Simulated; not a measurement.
Runs of the program on RbH. Symmetry: Fm-3m, No. 225, cubic system. The conventional cell has a = 6.037 Å, b = 6.037 Å, c = 6.037 Å, α = 90.00°, β = 90.00°, γ = 90.00°. Rb (site symmetry m-3m) has 6 H at 3.02 Å as nearest neighbours. H (site symmetry m-3m) is surrounded by 6 Rb at 3.02 Å.

```csv
level,cutoff (eV),gap on the mesh (eV),pressure (GPa)
r2SCAN,109,3.33,-0.2
LDA,108,(a),-1.5
PBE,109,(b),(c)
PBEsol,108,2.73,-0.6
```

Alike in all rows: task band structure; potentials or basis all-electron LAPW, scalar-relativistic; no spin polarisation; cell as given; k mesh 8 × 8 × 8; smearing fermi-dirac 0.05 eV; basis error allowed 0.001 eV/atom.

**Question.** Fill in the values left out.

**Answer.** (a) 2.53; (b) 2.92; (c) 0.1.

A k mesh can miss the band edges, and the runs leave out spin-orbit coupling on Rb.

Cost: 4 timed runs behind this (inputs of 2 atoms) took 3.3 to 4.7 s of wall time each, on one thread of Arm Neoverse V1. The hosts were shared, and the program was a development build.
